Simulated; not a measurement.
The system is CaCl2 (Hydrophilite).

```xyz
6
Lattice="6.2400 0.0000 0.0000 0.0000 6.4300 0.0000 0.0000 0.0000 4.2000" Properties=species:S:1:pos:R:3 pbc="T T T"
Ca    3.1200    3.2150    2.1000
Ca    0.0000    0.0000    0.0000
Cl    1.4040    5.3047    2.1000
Cl    4.8360    1.1252    2.1000
Cl    4.5240    4.3403    0.0000
Cl    1.7160    2.0897    0.0000
```

Base run:

| Item | Value |
| --- | --- |
| Program | unnamed code |
| Functional | LDA |
| Potentials or basis | all-electron LAPW, scalar-relativistic |
| Cutoff | 177 eV (chosen from the basis error) |
| Basis error allowed | 0.002 eV/atom |
| k mesh | 5 × 4 × 6 |
| Occupations | fermi-dirac, width 0.05 eV |
| Spin | no spin polarisation |

Its results: band gap on the k mesh 5.11 eV, direct; pressure -2.7 GPa; largest force 0.216 eV/Å.

Task: The run is repeated on the same cell with these changes: functional from LDA to PBEsol. What comes out?

Result: Band gap on the k mesh 5.29 eV, direct; pressure -0.9 GPa; largest force 0.197 eV/Å.

PBEsol binds less tightly than LDA, so the same cell stands under more pressure.

Wall times with 6 atoms in the input: LDA band structure, 7.8 s; PBEsol band structure, 8.1 s. They ran on 4 threads of Intel Xeon 6975P-C (Granite Rapids). The times give a sense of scale, and aren't a controlled comparison. The hosts were shared, so the times are rough. The program was a development build.
